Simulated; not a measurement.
**LaMg: the crystal squeezed far**

The task here is to estimate one member of a computed series from the others.

Computed with an electronic-structure code (DFT PBE, with the methods named in each step, unless a step's input says otherwise).

## Starting point

Symmetry: Pm-3m, No. 221, cubic system. The conventional cell has a = 3.965 Å, b = 3.965 Å, c = 3.965 Å, α = 90.00°, β = 90.00°, γ = 90.00°. La (site symmetry m-3m) has 8 Mg at 3.43 Å as nearest neighbours. Around Mg (site symmetry m-3m) lie 8 La at 3.43 Å.

Structure file:

```
La Mg
1.0
     3.96500    0.00000    0.00000
     0.00000    3.96500    0.00000
     0.00000    0.00000    3.96500
La Mg
1 1
Cartesian
  1.9825 1.9825 1.9825
  0.0000 0.0000 0.0000
```

Whether this phase is the stable one at these pressures isn't tested.

Atoms are numbered in the order of the input: La1, Mg2.

The first run:

Contents of input.yaml:

```yaml
crystal:
  lattice:
    - [3.965, 0.0, 0.0]
    - [0.0, 3.965, 0.0]
    - [0.0, 0.0, 3.965]
  atoms:
    - { symbol: La, position: [0.5, 0.5, 0.5] }
    - { symbol: Mg, position: [0.0, 0.0, 0.0] }
kpoints:
  mp_grid: { grid: [9, 9, 9] }
  band_path:
    path:
      - [0.0, 0.0, 0.0]
      - [0.0, 0.5, 0.0]
      - [0.5, 0.5, 0.0]
      - [0.0, 0.0, 0.0]
      - [0.5, 0.5, 0.5]
      - [0.0, 0.5, 0.0]
      - [0.5, 0.5, 0.5]
      - [0.5, 0.5, 0.0]
    npoints: 14
scf:
  occupations: { method: fermi_dirac, width: 0.05 }
hamiltonian:
  xc: pbe
  pseudopotentials: { kind: all_electron, lapw: { basis_error: 0.001 } }
output:
  forces: true
  stress: true
  eigenvalues: true
  populations: true
```

Started as:

```console
$ dft run input.yaml --threads 1 --pin off --max-ram 2048MiB --backend cpu --events-out ev --progress --plain --runs-dir out
```

Steps of the session up to this table: The reference volume, LAPW; Volume scaled by 1, norm-conserving; Volume scaled by 0.9, LAPW; Volume scaled by 0.75, LAPW; Volume scaled by 0.4, LAPW; Volume scaled by 0.4, crystal datasets.

One of the session's tables, all rows but one given; the rest of the session is left out.

| method | volume over the first | volume (Å³/atom) | pressure (GPa) |
| --- | --- | --- | --- |
| LAPW | 1 | 31.167 | 0.08 |
| LAPW | 0.9 | 28.051 | 4.37 |
| LAPW | 0.75 | 23.375 | 16.10 |
| LAPW | 0.4 | 12.467 | 140.98 |
| PAW | 1 | 31.167 | 0.07 |
| PAW | 0.9 | 28.051 | 4.36 |
| PAW | 0.75 | ? | ? |
| PAW | 0.4 | 12.467 | 141.08 |
| crystal datasets | 0.4 | 12.467 | 140.97 |
| norm-conserving | 1 | 31.167 | 0.08 |

Estimate the missing values for PAW, 0.75.

**Answer.** volume (Å³/atom): 23.375; pressure (GPa): 16.07.

To keep in mind: Rows by PAW come from runs of the same series that aren't printed here. Warnings in the runs' records: gradients without spin orbit, crystal datasets made.

Run times: 10 timed runs behind this (inputs of 2 atoms) needed 2.8 to 9 s of wall time each (median 5.7 s), on one thread of Intel Xeon Platinum 8488C (Sapphire Rapids). The hosts were shared with other jobs. The program was a development build.
